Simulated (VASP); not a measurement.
Here is a VASP 6.6.1 calculation.

File INCAR:

```
SYSTEM = NaHF2
PREC = Accurate
ENCUT = 520
EDIFF = 1E-6
ISMEAR = 0
SIGMA = 0.02
LREAL = .False.
LASPH = .True.
NELM = 80
ALGO = Fast
ISIF = 2
LWAVE = .False.
LCHARG = .False.
GGA = PE
NBANDS = 19
```

The input KPOINTS:

```
regular mesh
0
Gamma
  9 9 9
  0 0 0
```

The input POSCAR:

```
NaHF2
1.0
    1.7486161728      1.0095640181      4.8321724408
   -1.7486161728      1.0095640181      4.8321724408
    0.0000000000     -2.0191280362      4.8321724408
Na H F
1 1 2
Direct
    0.0000000000      0.0000000000      0.0000000000
    0.5000000000      0.5000000000      0.5000000000
    0.3998379465      0.3998379465      0.3998379465
    0.6001620535      0.6001620535      0.6001620535
```

Potentials or basis: VASP PAW PBE potentials, release 64 (Na_pv, H, F).

Command:

```sh
$ cat potpaw_PBE.64/Na_pv/POTCAR potpaw_PBE.64/H/POTCAR potpaw_PBE.64/F/POTCAR > POTCAR
$ mpirun -np 1 vasp_std > vasp.out
```

Problem. Estimate the pressure.

Solution. -5.6 GPa.

Problem. Predict the largest force.

Solution. 3.772 eV/Å.

Forces on the atoms (eV/Å):
```
Na   0.000  0.000  0.000
H    0.000  0.000  0.000
F    0.000  0.000  3.772
F    0.000  0.000 -3.772
```

Caveat: forces of over 1 eV/Å show positions far from the minimum, so gaps and moduli don't describe the material at rest.

Run time: the PBE single point behind this (4 atoms in its input) needed 1.9 min of wall time on one MPI rank of AMD EPYC 9R45 (Zen 5). The host was shared, so the time is rough.
